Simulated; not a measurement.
Runs of the program on SiO2 (Cristobalite). The structure is tetragonal, space group P4_12_12 (No. 92). The conventional cell has a = 4.982 Å, b = 4.982 Å, c = 6.963 Å, α = 90.00°, β = 90.00°, γ = 90.00°. Around Si (site symmetry 2) lie 4 O at 1.60 to 1.61 Å. O (site symmetry 1) is surrounded by 2 Si at 1.60 to 1.61 Å.

```csv
task,level,potentials or basis,cell,k mesh,cutoff (eV),points for each segment of the path,mesh quality,gap on the mesh (eV),pressure (GPa),relaxed volume (Å³/atom),largest force (eV/Å)
relaxation of cell and atoms,PBEsol,built-in PAW,relaxed,6 × 6 × 4,420,-,not flagged,5.57,0.0,(b),-
single point,PBE,built-in PAW,as given,2 × 2 × 2,420,-,coarse,5.76,6.3,-,0.43
band structure,PBE,PseudoDojo standard (PBE files),as given,6 × 6 × 4,1143,10,not flagged,5.80,(a),-,0.37
relaxation of cell and atoms,BLYP+D3(BJ),built-in PAW,relaxed,6 × 6 × 4,420,-,not flagged,(c),0.0,13.33,-
```

Alike in all rows: no spin polarisation; smearing fermi-dirac 0.05 eV.

Q: Estimate the missing entries.

A: (a) 5.8; (b) 14.75; (c) 5.75.

Caveats: some runs use coarse meshes; the plane-wave basis is chosen anew once the cell has moved, so the energies of steps on either side of that aren't comparable (some runs); the PAW data sets come from PBE, with cores solved anew for the run's functional, which leaves a small shift of forces and pressure (some runs); the cell was measured hot, at 340 K (some runs).

A k mesh can miss the band edges.

Wall time of the runs with 12 atoms in the input: PBE single point, 1.1 s; PBEsol cell relaxation, 48 s; BLYP+D3(BJ) cell relaxation, 75 s; PBE band structure, 1.8 min. They ran on 4 threads of Arm Neoverse V2. The times give a sense of scale, and aren't a controlled comparison. The hosts were shared, so the times are rough. The program was a development build.
